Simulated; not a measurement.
BW:

```xyz
4
Lattice="1.5809 -4.2411 0.0000 1.5809 4.2411 0.0000 0.0000 0.0000 3.0951" Properties=species:S:1:pos:R:3 pbc="T T T"
W     1.5809    3.0145    0.7738
W     1.5809   -3.0145    2.3213
B     1.5809    0.5176    0.7738
B     1.5809   -0.5176    2.3213
```

The cell comes from a database or a generator and needn't be the stable form of this composition.

A run of the program on this cell left the log below. Logs are shortened: lines on timing, memory, paths and dates and some standing lists are left out, and cuts for length are marked.

```text
Warning: RAYON_NUM_THREADS=2 ignored (pool sized by the plan → 2); use --threads N
hamiltonian.pseudopotentials.datasets: crystal makes datasets for this crystal and solves the spheres of its atoms anew in each pass: cutoff 320.0 eV, the density's 1280.0 eV; for an error of 0.50 meV an atom under PBE, 2.0 meV for the cell; an energy difference from a run of another recipe may be off by several times the error for the cell, under r2SCAN by more, where some 0.1 meV an atom stays at smaller errors; B in spheres of 0.926 Å, 3 of its electrons in bands; W in spheres of 1.376 Å, 6 of its electrons in bands, 22 on its site; only band paths and densities of states list, in semicore columns, the levels of the semicore shells that are solved separately: 4f of W, 5s of W, 5p of W
band count auto-derived: 21 (N_el = 18.0; filled up to band 9; 13 by the electrons, moments and atoms)
Engine: dft, aarch64-unknown-linux-gnu
Pseudopotentials: kind: all_electron
Pseudopotential: W, paw, valence charge 28, recommended cutoff 320 eV (normal), crystal/all_electron/pbesol/scalar/gaussian/W, Koelling and Harmon's equation, gaussian nucleus
Pseudopotential: B, paw, valence charge 3, recommended cutoff 320 eV (normal), crystal/all_electron/pbesol/scalar/gaussian/B, Koelling and Harmon's equation, gaussian nucleus
Functional definition: PBEsol
  exchange = pbesol_x
  correlation = pbesol_c
Crystal: 4 atoms, lattice volume = 41.504 Å³
Basis set: ecut = 320 eV, 545 PW (Γ), exchange–correlation on 54×54×40 points (8 copies of the dense FFT grid, shifted against one another)
Bands: 21, of which v1, the nominal top of the filled ones, is band 9 counted from 1 (8 counted from 0)
Symmetry: 8 space group operations
Space group: Cmcm (ITA 63), of the structure as read, at distance tolerance 3.5e-5 Å
k-points: 125 of 729
Non-local potential: W, projectors of the file, l = 0: 1, l = 1: 1, l = 2: 2
Non-local potential: B, projectors of the file, l = 0: 1, l = 1: 1
PAW form: soft (Blöchl's): semilocal exchange-correlation on the pseudo side does not see the compensation charge
PAW one-centre angular grid: W, 590 points (default); XC on its mesh's 1823 points in the sphere
PAW one-centre angular grid: B, 110 points (default); XC on its mesh's 1951 points in the sphere
Initial density: superposition of atomic densities (neutral atoms: chi_scale 0, normalization atom)
Initial wavefunctions: pseudopotential atomic-orbital guess
Functional: x = pbesol(κ = 0.804, μ = 0.12345679012345678), c = pbesol(β = 0.046)
iter 1 solved again at ethr=7.33e-2 eV; its pass at ethr=1.00e-1 eV (dr2=1.32e1 eV) is discarded
[... 17 lines left out ...]
Internal energy: -879495.519523 eV  (E = F + TS)
E sigma→0 (E₀):  -879495.525475 eV
Entropy (-TS):   -0.011905 eV (-2.976 meV/atom)
Past the cutoff: the bands carry plane waves up to 1.75 times it, of which those up to 1.5 times it add -0.000325 eV an atom, each by itself; the spheres take 0.000121 eV an atom off the energy for waves past 1.75 times it
By the cutoff:   a pressure is off by up to 0.007 GPa (1.2 times the spheres' own share and the shells' term, over an atom's volume, and 0.004 GPa: a bound that held against runs at twice the plane waves)
Past the cutoffs: a stress includes 0.0043 GPa for waves and charges beyond them, in addition to the slope of what the spheres take
In the spheres:  the bands' charges fall short by 2.5e-6 e at most (sound up to 1e-3), those of shells solved beside the bands by 1.5e-7 e (sound up to 5e-4)
Fermi energy:    26.745183 eV
--- Per-component energies (eV) ---
  E_band       = 380.983784
  E_kinetic    = 313.299485
  E_local      = -7790.248121  (includes V_loc(G=0)·N_el)
  E_nonlocal   = 9.528417
  E_hartree    = 4548.963910
  E_xc         = -280.083554
  E_vxc        = -262.906020  (∫ρ·V_xc dr)
  E_paw        = -899105.115510  (= ΣΔE_a)
  E_vpaw       = -36339.954744  (= ΣTr[D̂ρ^β])
  E_ewald      = -12545.202180
  E_smearing   = -0.011905  (= −TS)
  E_closure    = 35353.338030  (closes the sum)
  Σ components = -879495.531428   (vs F -879495.531428, Δ=0.00e0)
  The terms above E_closure are by the made datasets' own strengths, without shells solved beside the bands.
--- Forces (eV/Å), atoms counted from 1 ---
  atom   1  W      0.00000000    -0.01444515     0.00000000
  atom   2  W      0.00000000     0.01444515     0.00000000
  atom   3  B      0.00000000     0.03740812     0.00000000
  atom   4  B      0.00000000    -0.03740812     0.00000000
  max |Σ_I F_I| component: 6.94e-18 eV/Å
--- Stress (GPa, compression-positive) ---
       -3.904067       0.000000       0.000000
        0.000000      -3.746586       0.000000
        0.000000       0.000000      -3.987711
  P = ⅓ Tr σ = -3.8795 GPa (-38.795 kbar)
  It holds what live shells' own plane waves past their cutoff add
--- Band table (eV; the first three rows and the last of 125) ---
  k-point 0: bands = ["12.5356", "17.7250", "21.1883", "21.6691", "22.0254", "22.1757", "23.8890", "25.4177", "25.9986", "26.7101", "27.8817", "27.8827", "28.9588", "30.7570", "30.8190", "34.0056", "34.1484", "34.1995", "34.8681"]
  k-point 1: bands = ["12.7472", "17.9245", "20.7018", "21.8364", "21.8798", "22.3595", "23.6558", "24.8340", "25.9791", "26.9516", "27.7881", "27.9622", "28.8770", "31.1005", "31.8223", "33.5557", "33.8643", "34.4482", "35.6287"]
  k-point 2: bands = ["13.3504", "18.4180", "19.6419", "21.5777", "22.2436", "22.6769", "23.0219", "23.6519", "26.2044", "27.5635", "27.9574", "28.2159", "28.9346", "31.3460", "32.6722", "33.4580", "33.7220", "35.1424", "37.0743"]
  k-point 124: bands = ["15.6784", "16.5963", "20.2458", "21.2410", "22.6439", "22.8428", "23.0083", "23.7143", "25.2238", "26.1967", "26.5298", "27.2498", "28.8833", "29.3217", "35.2934", "35.3999", "35.7085", "36.4879", "37.0738"]
```

Problem. What input gives this log?

Solution. Density of states with PBEsol, no spin polarisation. The files as run (others can give the same):

input.yaml
```yaml
crystal:
  lattice:
    - [1.58090606, -4.24111568, 0.0]
    - [1.58090606, 4.24111568, 0.0]
    - [0.0, 0.0, 3.0951265]
  atoms:
    - { symbol: W, position: [0.14461477, 0.85538523, 0.25] }
    - { symbol: W, position: [0.85538523, 0.14461477, 0.75] }
    - { symbol: B, position: [0.43897816, 0.56102184, 0.25] }
    - { symbol: B, position: [0.56102184, 0.43897816, 0.75] }
kpoints:
  mp_grid: { grid: [9, 9, 9] }
scf:
  occupations: { method: fermi_dirac, width: 0.05 }
hamiltonian:
  xc: pbesol
  pseudopotentials: { kind: all_electron, datasets: crystal }
output:
  forces: true
  stress: true
  eigenvalues: true
  dos: { projected: false, de: 0.1, e_range: [-14, 10] }
```

Potentials or basis: all-electron PAW datasets made for the crystal.
The run is started by
```console
$ dft run input.yaml --threads 2 --pin off --max-ram 8192MiB --backend cpu --events-out ev --progress --plain --runs-dir out
```

Caveat: the program warned that the printed levels may be off, so bands, gaps and densities of states are rough.

The run behind this (4 atoms in its input) needed 38 s on 2 threads of Arm Neoverse V2, with a peak memory of 1.5 GiB. The host was shared, so the time is rough. The program was a development build.
